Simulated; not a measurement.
# SnAu5: a faulty run and its cure

The input below was meant for crystalline SnAu5, with PBEsol, plane waves and PAW.

```yaml
crystal:
  lattice:
    - [2.5459997064, 1.4699336158, 4.77767]
    - [-2.5459997064, 1.4699336158, 4.77767]
    - [0.0, -2.9398672317, 4.77767]
  atoms:
    - { symbol: Sn, position: [0.0, 0.0, 0.0] }
    - { symbol: Au, position: [0.6693, 0.6693, 0.6693] }
    - { symbol: Au, position: [0.3307, 0.3307, 0.3307] }
    - { symbol: Au, position: [0.5, 0.17365, 0.82635] }
    - { symbol: Au, position: [0.82635, 0.5, 0.17365] }
    - { symbol: Au, position: [0.17365, 0.82635, 0.5] }
basis:
  ecutwfc: 420
kpoints:
  mp_grid: { grid: [12, 12, 12] }
hamiltonian:
  xc: pbesol
scf:
  occupations: { method: fixed }
output:
  forces: true
  stress: true
  eigenvalues: true
```

Command:

```bash
dft run input.yaml --threads 1 --pin off --max-ram 2560MiB --backend cpu --events-out ev --progress --plain --runs-dir out
```

Output, shortened:

```text
Error: inconsistent input (scf.occupations.method, magnetization): a σ = 0 step fill (method: fixed, or a smearing width below the step floor) cannot realise an odd electron count (109) without a locked total moment — the per-k integer fill puts the same N_el/2 bands in each spin channel …
```

Question: Name the fault and the cure.

Answer: The fault is fixed occupations on a metal. Without a lock, fixed occupations put as many bands into one spin channel as into the other, which a net moment or an odd electron count rules out, and in a metal no fixed count holds at every k-point. The cure is a smearing.

Fix:

```diff
 scf:
-  occupations: { method: fixed }
+  occupations: { method: gaussian, width: 0.1 }
```

The mended run converges, with a pressure of -0.03 GPa, a largest force of 0.079 eV/Å, no gap.

The mended run took 3.7 min on 1 thread of AMD EPYC 7R43 64-Core Processor (Zen 3), on a shared host, peak memory 1.1 GiB.